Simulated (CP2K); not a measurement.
Set up this calculation in CP2K 2026.2, as the native input.

```
Task                                     : single point
Functional                               : PBE
Dispersion                               : rVV10
Potentials or basis                      : POTENTIAL_UZH W GTH-PBE-q14, Te GTH-PBE-q6; DZVP-MOLOPT-PBE-GTH basis
Density cutoff                           : 6123 eV
k mesh                                   : 6 × 4 × 2
Occupations                              : fermi-dirac, width 0.05 eV
Spin                                     : no spin polarisation
SCF solver                               : diagonalisation with k points
Quickstep method                         : GPW
EPS_DEFAULT                              : 1.0E-10
EPS_SCF                                  : 1.0E-6
MAX_SCF                                  : 100
SCF_GUESS                                : ATOMIC
k points reduced by the point group      : yes
Mesh centred on Gamma                    : yes
CHOLESKY                                 : OFF
EPS_EIGVAL                               : 1.0E-7
MIXING METHOD                            : BROYDEN_MIXING
MIXING ALPHA                             : 0.4
NBUFFER                                  : 8
NGRIDS                                   : 4
Basis sets                               : W DZVP-MOLOPT-PBE-GTH-q14, Te DZVP-MOLOPT-PBE-GTH-q6
Potentials                               : W GTH-PBE-q14 of POTENTIAL_UZH, Te GTH-PBE-q6 of POTENTIAL_UZH
ADDED_MOS                                : [42]
REL_CUTOFF (Ry)                          : 60 Ry
MIXING BETA (1/bohr)                     : 1.5 1/bohr
CUTOFF of the grids                      : 450 Ry
Cutoff of the non-local correlation (Ry) : 300
```

Crystal: Te2W.

```xyz
12
Lattice="3.4960 0.0000 0.0000 0.0000 6.2820 0.0000 0.0000 0.0000 14.0700" Properties=species:S:1:pos:R:3 pbc="T T T"
W     0.0000    5.6569    7.0350
W     1.7480    0.6251    0.0000
W     1.7480    3.4011    7.2446
W     0.0000    2.8809    0.2096
Te    1.7480    5.0269    5.0652
Te    0.0000    1.2551   12.1002
Te    0.0000    5.3504    1.5575
Te    1.7480    0.9316    8.5925
Te    1.7480    2.2358    2.1823
Te    0.0000    4.0462    9.2173
Te    0.0000    1.8475    5.6772
Te    1.7480    4.4345   12.7122
```

These files were run (other wordings do the same):

te2w_scf.inp

```
&GLOBAL
  PROJECT te2w_scf
  RUN_TYPE ENERGY_FORCE
  PRINT_LEVEL LOW
&END GLOBAL
&FORCE_EVAL
  METHOD QS
  STRESS_TENSOR ANALYTICAL
  &DFT
    BASIS_SET_FILE_NAME BASIS_MOLOPT_UZH
    POTENTIAL_FILE_NAME POTENTIAL_UZH
    &MGRID
      CUTOFF 450
      REL_CUTOFF 60
      NGRIDS 4
    &END MGRID
    &QS
      METHOD GPW
      EPS_DEFAULT 1.0E-10
    &END QS
    &KPOINTS
      SCHEME MONKHORST-PACK 6 4 2
      GAMMA_CENTERED T
      SYMMETRY T
      SYMMETRY_BACKEND SPGLIB
    &END KPOINTS
    &SCF
      SCF_GUESS ATOMIC
      EPS_SCF 1.0E-6
      MAX_SCF 100
      ADDED_MOS 42
      CHOLESKY OFF
      EPS_EIGVAL 1.0E-7
      &DIAGONALIZATION ON
        ALGORITHM STANDARD
      &END DIAGONALIZATION
      &MIXING ON
        METHOD BROYDEN_MIXING
        ALPHA 0.4
        BETA 1.5
        NBUFFER 8
      &END MIXING
      &SMEAR ON
        METHOD FERMI_DIRAC
        ELECTRONIC_TEMPERATURE [K] 580.226
      &END SMEAR
    &END SCF
    &XC
      &XC_FUNCTIONAL PBE
      &END XC_FUNCTIONAL
      &VDW_POTENTIAL
        POTENTIAL_TYPE NON_LOCAL
        &NON_LOCAL
          TYPE RVV10
          PARAMETERS 10.0 0.0093
          KERNEL_FILE_NAME rVV10_kernel_table.dat
          CUTOFF 300
        &END NON_LOCAL
      &END VDW_POTENTIAL
    &END XC
    &PRINT
      &KPOINTS ON
      &END KPOINTS
      &MULLIKEN ON
      &END MULLIKEN
      &MO ON
        ENERGIES T
        OCCUPATION_NUMBERS T
        &EACH
          QS_SCF 0
        &END EACH
        ADD_LAST NUMERIC
      &END MO
      &LOWDIN ON
      &END LOWDIN
      &HIRSHFELD ON
        SHAPE_FUNCTION DENSITY
      &END HIRSHFELD
      &E_DENSITY_CUBE ON
        STRIDE 1
      &END E_DENSITY_CUBE
      &V_HARTREE_CUBE ON
        STRIDE 1
      &END V_HARTREE_CUBE
      &ELF_CUBE ON
        STRIDE 1
      &END ELF_CUBE
    &END PRINT
  &END DFT
  &SUBSYS
    &CELL
      A 3.4960000000 0.0000000000 0.0000000000
      B 0.0000000000 6.2820000000 0.0000000000
      C 0.0000000000 0.0000000000 14.0700000000
      PERIODIC XYZ
    &END CELL
    &COORD
      W   0.0000000000 5.6569410000 7.0350000000
      W   1.7480000000 0.6250590000 0.0000000000
      W   1.7480000000 3.4010748000 7.2446430000
      W   0.0000000000 2.8809252000 0.2096430000
      Te  1.7480000000 5.0268564000 5.0652000000
      Te  0.0000000000 1.2551436000 12.1002000000
      Te  0.0000000000 5.3503794000 1.5575490000
      Te  1.7480000000 0.9316206000 8.5925490000
      Te  1.7480000000 2.2357638000 2.1822570000
      Te  0.0000000000 4.0462362000 9.2172570000
      Te  0.0000000000 1.8475362000 5.6772450000
      Te  1.7480000000 4.4344638000 12.7122450000
    &END COORD
    &KIND W
      BASIS_SET DZVP-MOLOPT-PBE-GTH-q14
      POTENTIAL GTH-PBE-q14
    &END KIND
    &KIND Te
      BASIS_SET DZVP-MOLOPT-PBE-GTH-q6
      POTENTIAL GTH-PBE-q6
    &END KIND
    &PRINT
      &ATOMIC_COORDINATES ON
      &END ATOMIC_COORDINATES
      &CELL ON
      &END CELL
    &END PRINT
  &END SUBSYS
  &PRINT
    &FORCES ON
    &END FORCES
    &STRESS_TENSOR ON
    &END STRESS_TENSOR
  &END PRINT
&END FORCE_EVAL
```

Potentials or basis: POTENTIAL_UZH W GTH-PBE-q14, Te GTH-PBE-q6; DZVP-MOLOPT-PBE-GTH basis.

The run is started by

```bash
$ OMP_NUM_THREADS=1 cp2k.psmp -i te2w_scf.inp -o te2w_scf.out
```

Results of the run:

The pressure is 3.5 GPa, the largest force is 0.418 eV/Å and the band gap on the k mesh is 0.01 eV, indirect (least direct gap 0.08 eV). The mulliken charges are W -0.65; Te +0.29, +0.36 e. The hirshfeld charges are W -0.03; Te +0.04, -0.00, +0.03 e.

Caveat: Mulliken charges move with the basis; spin-orbit coupling is left out, which moves the levels of the heavy elements; the basis of atomic orbitals isn't converged, which shifts pressures, moduli and gaps.

Run time: 110 s on 1 thread of Arm Neoverse V2, with other jobs on the host, peak memory 1.2 GiB.
